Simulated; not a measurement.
O-17 NMR of the central transition in CaAlSiHO5

Cell: a computed structure from the Materials Project (it need not be an observed phase), atoms as given.

Space group P2_12_12_1 (No. 19); a = 5.7515, b = 7.1200, c = 8.6050 Å.

```csv
site,Wyckoff,site symmetry,x,y,z
Ca,4a,1,0.4697,0.6363,0.1644
Al,4a,1,0.2428,0.2377,0.0053
Si,4a,1,0.9876,0.3791,0.3102
H,4a,1,0.4799,0.4772,0.4931
O17,4a,1,0.4944,0.6044,0.4358
O21,4a,1,0.7583,0.3864,0.1929
O25,4a,1,0.4913,0.4300,0.9288
O29,4a,1,0.5722,0.7889,0.9329
O33,4a,1,0.2678,0.6486,0.7107
```

One atom of each set is listed.

Computed with an electronic-structure code: DFT, r2SCAN, plane waves and PAW, scalar-relativistic, 500 eV cutoff, Γ-centred 4×3×3 k-points, Fermi–Dirac smearing 0.02 eV.

O-17 has I = 5/2 and Q = -25.58 mb (Pyykkö 2018); at 35.2 T its Larmor frequency is ν₀ = 203.3 MHz. Only the quadrupole interaction is simulated: positions count from each site's isotropic chemical shift, and J coupling is left out, as are shift anisotropy and dipolar coupling, which fast spinning averages.

(1) Give C_Q, η, the quadrupolar product P_Q = |C_Q|(1 + η²/3)^½, the second-order isotropic shift and the breadth of the pattern (fast magic-angle spinning) for each O site.

## Answers

(1) 

```csv
site,first shell,C_Q (MHz),η,P_Q (MHz),δ_QIS (ppm),breadth (kHz)
O17,"1 H at 1.03 Å, 2 Al at 1.85–1.87 Å; also 1 Ca at 2.35 Å",-4.94,0.66,5.28,-4.05,1.90
O21,"1 Si at 1.66 Å, 1 Al at 1.92 Å, angle 124°; also 2 Ca at 2.45–2.53 Å",-3.99,0.44,4.12,-2.46,1.16
O25,"1 Si at 1.70 Å, 2 Al at 1.96–2.09 Å; also 1 Ca at 2.51 Å",-4.19,0.80,4.61,-3.09,1.42
O29,"1 Si at 1.63 Å; also 1 H at 1.51 Å, 2 Ca at 2.34–2.49 Å",-3.50,0.21,3.53,-1.81,0.831
O33,"1 Si at 1.66 Å, 1 Al at 1.94 Å, angle 123°; also 2 Ca at 2.48–2.54 Å",-4.16,0.25,4.20,-2.56,1.19
```

δ_QIS = −(ν_Q²/30ν₀²)[I(I+1) − 3/4](1 + η²/3) × 10⁶ ppm with ν_Q = 3|C_Q|/[2I(2I−1)]; it falls as 1/B₀² in ppm, and the breadth as 1/B₀ in kHz.

At O17 V_zz points along its shortest bond, to H (within 10°). At O29 V_zz points along its bond to Si (within 1°).

At this cell the r2SCAN pressure is -6 GPa, so with r2SCAN the cell would shrink if it were relaxed. The entry's cell may itself be off. The largest force is 0.5 eV/Å, so the atoms aren't at the calculated equilibrium and relaxing them would move these values.

A run of the calculation behind this (36 atoms in its input) took 3.6 min on one thread of Arm Neoverse V1. Launch command: `dft run input.yaml --threads 1 --pin off --max-ram 2560MiB --backend cpu --events-out ev --progress --plain --runs-dir out`. The host was shared, and the program was a development build.
